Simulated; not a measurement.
**Band structure of LaH₂**

```
CELL_PARAMETERS angstrom
0.00000 2.82900 2.82900
2.82900 0.00000 2.82900
2.82900 2.82900 0.00000
ATOMIC_POSITIONS crystal
La 0.00000 0.00000 0.00000
H 0.25000 0.25000 0.25000
H 0.75000 0.75000 0.75000
```

Atom numbers follow the list: La1, H2, H3.

The cell is COD entry 1538926, as deposited and not checked against the literature; nothing was relaxed.

No spin–orbit coupling, which matters for the heavy atoms here.

All numbers below come from DFT, PBE, all-electron LAPW, scalar-relativistic.

Numerical set-up: a Γ-centred 7×7×7 k mesh, Fermi–Dirac smearing of 0.01 eV, basis error target 0.5 meV/atom, no spin polarisation.

Points in fractions of the reciprocal vectors of this cell: Γ (0, 0, 0), X (0.5, 0, 0.5), U (0.625, 0.25, 0.625), K (0.375, 0.375, 0.75), L (0.5, 0.5, 0.5), W (0.5, 0.25, 0.75). The path joins them by straight lines in the order Γ–X–U–K–Γ–L–W–X; legs that retrace an earlier one aren't tabulated. Energies are in eV from the Fermi level.

Question: Is there a gap?

Answer: none: with an odd electron count and no spin polarisation the bands can't all be full, a metal in this set-up (spin order or a larger cell could open a gap).

Question: List the levels between -5 and 1 eV at the symmetry points.

Answer: 
Γ: -2.34
X: -4.81, -2.58, -1.59
U: -4.35, -3.16, -0.83
K: -4.35, -3.16, -0.83
L: -2.59
W: -3.74 (×2), -0.60

Time and hardware: the run behind this (3 atoms in its input) needed 5.7 s on one thread (processor not recorded). The program was a development build.
